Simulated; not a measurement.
**AgPt3: pressure against volume**

AgPt3, Pm-3m, a = 3.940 Å. The structure is a COD entry; whether it is the stable form wasn't checked. The program: PBEsol, PAW, 420 eV, Γ-centred 10×10×10 mesh on 4 atoms, Gaussian smearing 0.10 eV; no spin polarisation. Symmetry fixes shape and atoms, so the cell is only scaled; pressure is positive in compression.

```tsv
V (Å³/atom)	P (GPa)
13.458	43.36
13.917	29.23
14.375	17.56
14.834	7.93
15.293	0.00
15.752	-6.53
16.210	-11.88
16.822	?
```

Take V0 = 15.293 Å³/atom, fit the third-order Birch–Murnaghan form to the other rows, and predict the missing pressure.

With the Eulerian strain f = ½[(V0/V)^(2/3) − 1] and y = P/[3f(1 + 2f)^(5/2)], the form is the line y = B0 + 1.5 B0 (B0′ − 4) f. Rows (f, y): 0.04448, 262.6; 0.03244, 256.7; 0.02107, 250.6; 0.01026, 244.9; -0.00976, 234.3; -0.01904, 229.2. Means f = 0.01324, y = 246.38; Σ(Δf)² = 0.002986, ΣΔfΔy = 1.575; the slope is their ratio. y = 239.4 + 527.4 f GPa, so B0 = 239.4 GPa and B0′ = 4 + 2 × (527.4)/(3 × 239.4) = 5.47. At V = 16.822, f = -0.03078, y = 223.17 and P = -17.58 GPa. The run gave -17.52 GPa, so the fit is 0.06 GPa too low, a small miss on the scale of the series. The form still works here, 22 % of the fitted range beyond its end.

Spin–orbit coupling is left out, which can shift energies with elements as heavy as these.

Wall times with 4 atoms in the input, where recorded: PBEsol single point (7 runs), 6.7 to 9.1 s each; PBEsol cell relaxation, 29 s. They ran on one thread of various Arm Neoverse and Intel Xeon processors. Each time covers all that its run computed. The hosts were shared, and the program was a development build.
